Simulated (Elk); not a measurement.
## TiAu: Fourier components of the all-electron density

```
CELL_PARAMETERS angstrom
3.27894 0.00000 0.00000
0.00000 3.27894 0.00000
0.00000 0.00000 3.27894
ATOMIC_POSITIONS crystal
Ti 0.50000 0.50000 0.50000
Au 0.00000 0.00000 0.00000
```

Atoms are numbered in the order listed.

The cell is the one relaxed in the Materials Project (mp-11259), not relaxed further here; entries there can be hypothetical.

Runs of this kind can end on a higher state of the open shell or of the magnetic order, so this needn't be the ground state of the method.

No spin–orbit coupling, which matters for the heavy atoms here.

These are results of Elk 11.2.3 with local patches, DFT, PBE, all-electron APW+lo, Dirac cores, scalar-relativistic bands, not measurements.

Settings: a Γ-centred 9×9×9 k mesh, Fermi–Dirac smearing of 0.0816 eV, R·Kmax = 8 on the mean sphere radius, lmax = 10, spin-polarised from start moments Ti1 up, ending with a cell moment of 0.80 μB; no run of a second program bears this one out, and levels, gaps and moments can depend on Elk's basis and start.

|F| is in electrons for the cell listed above (2 atoms), for atoms at rest (no thermal factor, no anomalous dispersion); h k l refer to that cell's reciprocal vectors, one member of each set of equal d and |F|. The magnetic column is the Fourier component of the spin density alone, without orbital moment.

| h k l | count | d (Å) | sin θ/λ (1/Å) | F modulus (e) | magnetic F modulus (μB) |
| --- | --- | --- | --- | --- | --- |
| 1 0 0 | 6 | 3.2789 | 0.152 | 53.45 | 0.403 |
| 0 1 -1 | 12 | 2.3186 | 0.216 | 81.14 | 0.278 |
| 1 1 -1 | 8 | 1.8931 | 0.264 | 47.80 | 0.123 |
| 2 0 0 | 6 | 1.6395 | 0.305 | 71.94 | 0.215 |
| 1 0 2 | 24 | 1.4664 | 0.341 | 44.25 | 0.111 |
| 1 1 2 | 24 | 1.3386 | 0.374 | 65.71 | 0.070 |
| 0 2 -2 | 12 | 1.1593 | 0.431 | 61.02 | 0.035 |
| 1 2 -2 | 24 | 1.0930 | 0.457 | 39.43 | 0.016 |
| 0 3 0 | 6 | 1.0930 | 0.457 | 39.47 | 0.086 |
| 3 0 -1 | 24 | 1.0369 | 0.482 | ? | ? |
| 3 1 1 | 24 | 0.9886 | 0.506 | 37.59 | 0.034 |
| 2 -2 2 | 8 | 0.9465 | 0.528 | 54.30 | 0.034 |
| 2 3 0 | 24 | 0.9094 | 0.550 | 35.96 | 0.012 |
| 1 -2 -3 | 48 | 0.8763 | 0.571 | ? | ? |
| 0 4 0 | 6 | 0.8197 | 0.610 | ? | ? |
| 2 -2 -3 | 24 | 0.7953 | 0.629 | 33.19 | 0.019 |
| 4 0 1 | 24 | 0.7953 | 0.629 | 33.23 | 0.031 |
| 4 1 -1 | 24 | 0.7729 | 0.647 | 47.85 | 0.029 |
| 3 3 0 | 12 | 0.7729 | 0.647 | 47.81 | 0.019 |
| 3 3 1 | 24 | 0.7522 | 0.665 | 32.00 | 0.016 |

Task: Fill in the row 1 -2 -3.

Result: |F| = 51.82 e, magnetic 0.012 μB.

Task: Fill in the row 0 4 0.

Result: |F| = 49.75 e, magnetic 0.068 μB.

Task: Fill in the row 3 0 -1.

Result: |F| = 57.36 e, magnetic 0.068 μB.

Task: What is F(000)?

Result: The number of electrons in the cell, 101.

Timing: the Elk run behind this (2 atoms in its input) took 2.8 min of wall time on one thread of Arm Neoverse V2. Command: `OMP_NUM_THREADS=1 elk`. The host was shared with other jobs.
